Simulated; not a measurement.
# Property card for SnSb

Theory: DFT PBE, scalar-relativistic, plane waves, PAW.

Cutoff 420 eV; k points 12×12×12 on the computed 2-atom cell (Γ-centred); Gaussian smearing, width 0.10 eV; no spin polarisation.

The structure is relaxed at this level of theory with its symmetry kept. Whether it is the stable form of this composition wasn't checked.

```xyz
2
Lattice="2.1857 1.2619 3.5798 -2.1857 1.2619 3.5798 0.0000 -2.5239 3.5798" Properties=species:S:1:pos:R:3 pbc="T T T"
Sn    0.0000    0.0000    0.0000
Sb    0.0000    0.0000    5.3696
```

* Space group: R-3m (No. 166)
* Volume per atom: 29.62 Å³
* Formation energy from the elements' standard states (uncorrected): +0.004 eV/atom
* Kohn–Sham band gap: none (metal)
* Density of states at the Fermi level: 0.89 states/eV per cell
* Löwdin character within 0.5 eV of the Fermi level: Sb 5p 55 %, Sn 5p 28 %, Sn 5s 12 %
* Bulk modulus: 51 GPa
* Its pressure derivative: 5.0
* Bader charges (e): Sn (1 in the cell) 0.33, Sb (1 in the cell) -0.33

Spin-orbit coupling is left out, which matters for the bands of heavy elements.

Time and hardware: 11 of the runs behind this (inputs of 2 atoms) took 6.6 to 55 s of wall time each (median 24 s), on one thread of Arm Neoverse V1 (where recorded). Some hosts were shared, and the program was a development build.
